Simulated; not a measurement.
**Ideal shear of a crystal plane in MoSe2**

All numbers below come from DFT PBE+D3(BJ), scalar-relativistic, plane waves, PAW. Cutoff 420 eV, Γ-centred 9×9×2 k-points, Gaussian smearing of 0.05 eV. No spin polarisation. Energies are free energies at this smearing, counted from the undisturbed cell; pressure is positive in compression.

Zero of the scan (relaxed at this level):

```
Mo Se
1.0
    -3.27620    0.00000    0.00000
    -1.63810   -2.83727    0.00000
     0.00000    0.00000   12.73177
Mo Se
2 4
Direct
  0.33333 0.33333 0.25000
  0.66667 0.66667 0.75000
  0.33333 0.33333 0.61848
  0.66667 0.66667 0.11848
  0.33333 0.33333 0.88152
  0.66667 0.66667 0.38152
```

The cut lies on the cell's a–b face, a (0 0 1) plane (indices in the standard cell, whose axes needn't be the Cartesian ones shown) of area 9.30 Å², between layers 3.02 Å apart. Vector c is tilted by f times 1·a + 0·b (length 3.276 Å) with the atoms' Cartesian places fixed: one unrelaxed fault a cell. The traction is dγ/du, the slope of γ against the slip u in Å. Some rows repeat others by symmetry and weren't run.

```
     f  γ (mJ/m²) traction (GPa)
0.0000          0             0.0
0.1000         19             1.1
0.2000         70             1.9
0.3000        138             2.0
0.4000        195             1.3
0.5000        217             0.0
0.6000        195            -1.3
0.7000        138            -2.0
0.8000         70            -1.9
0.9000         19            -1.1
```

Task: Read off the first barrier and the stress needed to climb it, and compare with Frenkel's sinusoid.

Result: The first sampled maximum lies at f = 0.500, a slip of 1.64 Å, with γ ≈ 217 mJ/m², which stands in for the unstable fault energy γ_us, and the steepest sampled slope before it is 2.0 GPa. A sinusoid γ = γ_us sin²(πu/λ) with its maximum there has λ = 3.28 Å and a largest slope πγ_us/λ = 2.1 GPa (1 mJ/m² per Å = 0.01 GPa). The stand-in is too high: the stress and forces give a traction of 3.5 GPa across the line at this point, so it is no saddle, and slip that bends off the line crosses lower.

Task: Is there a metastable fault on this line?

Result: Apart from points where γ returns to about zero, no local minimum shows among the samples, so at this sampling the line offers no fault for a dislocation to split on; a fault can still lie off the line.

The cut is rigid; relaxing the faces lowers these energies and usually the stresses.

Cost: 6 runs of about 1.4 core-minutes in all, on Intel Xeon 6975P-C (Granite Rapids) (shared hosts).